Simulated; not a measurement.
Bulk crystal (TaGe$_{2}$) after relaxation:

```
Ta Ge
1.0
     4.93988    0.00000    0.00000
    -2.46994    4.27806    0.00000
     0.00000    0.00000    6.73347
Ta Ge
3 6
Direct
  0.50000 0.00000 0.50000
  0.50000 0.50000 0.83333
  0.00000 0.50000 0.16667
  0.16401 0.32803 0.50000
  0.83599 0.16401 0.83333
  0.67197 0.83599 0.16667
  0.83599 0.67197 0.50000
  0.16401 0.83599 0.83333
  0.32803 0.16401 0.16667
```

Miller indices refer to the conventional cell of P6_222 (No. 180), a = 4.940 Å, b = 4.940 Å, c = 6.733 Å, α = 90.00°, β = 90.00°, γ = 120.00°.

The (001) slab of 4 planes, 6.7 Å thick with 15 Å of vacuum as cut; outer planes TaGe2 (top) and TaGe2 (bottom).

The calculation used DFT PBEsol, scalar-relativistic, plane waves, PAW. Cutoff 420 eV; k points 9×9×1 on the computed 12-atom cell (Γ-centred); Gaussian smearing, width 0.10 eV; no spin polarisation. The cell repeats along c with a dipole correction in the vacuum.

With the atoms at the bulk's places:

```
Surface energy (mean of both faces) : 2.27 J/m²
Work function                       : 4.16 eV
```

Q: What changes when all atoms relax within this surface cell and its symmetry?

A: The energy falls by 0.226 J/m² a face, and the largest move is 0.24 Å.

- Surface energy (mean of both faces): 2.04 J/m²
- Work function: 4.41 eV

| plane (bottom to top) | atoms | spacing to next, bulk (Å) | relaxed (Å) | change (%) | rumpling (Å) |
| --- | --- | --- | --- | --- | --- |
| 1 | TaGe2 | 2.244 | 2.320 | +3.3 | 0.302 |
| 2 | TaGe2 | 2.244 | 2.261 | +0.8 | 0.069 |
| 3 | TaGe2 | 2.244 | 2.320 | +3.3 | 0.069 |
| 4 | TaGe2 |  |  |  | 0.302 |

Spin-orbit coupling is left out, which matters for the bands of heavy elements.

Wall-clock times, where recorded: PBEsol single point (2 runs, 9 to 12 atoms), 20 s to 3 min each; PBEsol cell relaxation (9 atoms), 2.4 min; PBEsol relaxation (12 atoms), 22 min. They ran on one thread (processor not recorded). Launch command: `dft run input.yaml --threads 1 --pin off --max-ram 3072MiB --backend cpu --events-out ev --progress --plain --runs-dir out`. The times give a sense of scale, and aren't a controlled comparison. The program was a development build.
